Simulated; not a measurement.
# Calculated coordination and Cl-37 quadrupole coupling for Sr2SiCl2O3

Cell: a Materials Project structure (computed, not necessarily an observed phase).

Space group I4/m (No. 87); a = 11.2952, c = 9.6715 Å.

| site | Wyckoff | site symmetry | x | y | z |
| --- | --- | --- | --- | --- | --- |
| Sr | 16i | 1 | 0.4186 | 0.2490 | 0.2701 |
| Si | 8h | m.. | 0.5965 | 0.3179 | 0.0000 |
| Cl13 | 8h | m.. | 0.0964 | 0.7449 | 0.0000 |
| Cl14 | 4e | 4.. | 0.0000 | 0.0000 | 0.2010 |
| Cl18 | 4d | -4.. | 0.5000 | 0.0000 | 0.2500 |
| O21 | 8h | m.. | 0.4497 | 0.3359 | 0.0000 |
| O22 | 16i | 1 | 0.8707 | 0.2449 | 0.6457 |

One atom of each set is listed; the run and its k-mesh use a cell of 32 atoms with edges of 9.34, 9.34, 9.34 Å.

Method: Kohn–Sham DFT, PBE, plane waves and PAW, scalar-relativistic, 420 eV cutoff, Γ-centred 3×3×3 k-points, Fermi–Dirac smearing 0.02 eV.

Q(Cl-37) = -63.93 mb.

Q: Order the Cl environments from the weakest to the strongest quadrupole coupling.
A. Cl18: 4 Sr at 2.97 Å
B. Cl14: 4 Sr at 2.99 Å
C. Cl13: 6 Sr at 3.00–3.63 Å, 1 Si at 3.54 Å

A: C (5.08 MHz, η = 0.03), A (6.71 MHz, η = 0.00), B (8.24 MHz, η = 0.00).

An axis of threefold or higher order runs through Cl18 and Cl14, so V_zz lies along it and η is zero. Like point charges on the first shell alone (each adding as 1/d³) would give another order (Cl13 < Cl14 < Cl18): the kind of neighbour, the covalent part of each bond and the atoms beyond the first shell count as well.

Without spin–orbit coupling (the program notes it for Sr) the gradients can shift by some per cent, and by up to a factor of two, as the program warns.

The run behind this (32 atoms in its input) took 72 s on one thread of Arm Neoverse V2. Command: `dft run input.yaml --threads 1 --pin off --max-ram 2560MiB --backend cpu --events-out ev --progress --plain --runs-dir out`. The host was shared, and the program was a development build.
